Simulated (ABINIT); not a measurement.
Runs of ABINIT 10.8.3 (patched build) on LuSb. The structure is cubic, space group Fm-3m (No. 225). The conventional cell has a = 6.079 Å, b = 6.079 Å, c = 6.079 Å, α = 90.00°, β = 90.00°, γ = 90.00°. Lu (site symmetry m-3m) is surrounded by 6 Sb at 3.04 Å. Sb (site symmetry m-3m) has 6 Lu at 3.04 Å as nearest neighbours. The cell is a database's computed one.

```tsv
task	level	potentials or basis	k mesh	cutoff (eV)	fine-grid cutoff	mesh quality	gap on the mesh (eV)	pressure (GPa)
band structure	LDA-PZ	JTH PAW LDA v2.0	8 × 8 × 8	626	1224.51 eV	not flagged	none	-5.0
band structure	revPBE	JTH PAW PBE v2.0	8 × 8 × 8	626	1224.51 eV	not flagged	none	1.6
band structure	BP86	JTH PAW PBE v2.0	8 × 8 × 8	626	1224.51 eV	not flagged	none	0.3
single point	r2SCAN	JTH PAW PBE v2.0	3 × 3 × 3	762	1360.57 eV	coarse	none	-0.4
band structure	LDA	JTH PAW LDA v2.0 sp	8 × 8 × 8	626	1224.51 eV	not flagged	none	-4.8
single point	PBEsol	JTH PAW PBE v2.0	5 × 5 × 5	626	1224.51 eV	not flagged	none	(a)
single point	r2SCAN	JTH PAW PBE v2.0	5 × 5 × 5	762	1360.57 eV	not flagged	none	(b)
single point	LDA	JTH PAW LDA v2.0	6 × 6 × 6	626	1224.51 eV	not flagged	none	-5.0
```

Alike in all rows: no spin polarisation; cell as given; smearing fermi-dirac 0.05 eV.

Q: Fill in the values left out.

A: (a) -2.8; (b) -0.2.

Caveats: some runs use coarse meshes; the PAW data sets were made with another functional, which shifts forces and pressure a little (some runs); spin-orbit coupling is left out, which moves the levels of the heavy elements (some runs); this set keeps more shells in the core, which shifts pressures and gaps (some runs).

A k mesh can miss the band edges, and the runs leave out spin-orbit coupling on Lu, Sb.

A gap of «none» marks a metal or a gap under the smearing width.

The runs don't all hold the same shells in valence.

Runs at the PBE level aren't shown here.

Wall time of the runs with 2 atoms in the input: PBEsol single point, 52 s; LDA single point, 64 s; r2SCAN single point (2 runs), 1.9 to 4.1 min each; BP86 band structure, 4.4 min; LDA-PZ band structure, 4.5 min; LDA band structure, 4.6 min; revPBE band structure, 6.5 min. They ran on one thread of Arm Neoverse V1. Launch command: `abinit run.abi > log 2>&1`. The times give a sense of scale, and aren't a controlled comparison. The hosts were shared with other jobs, which can slow a run.
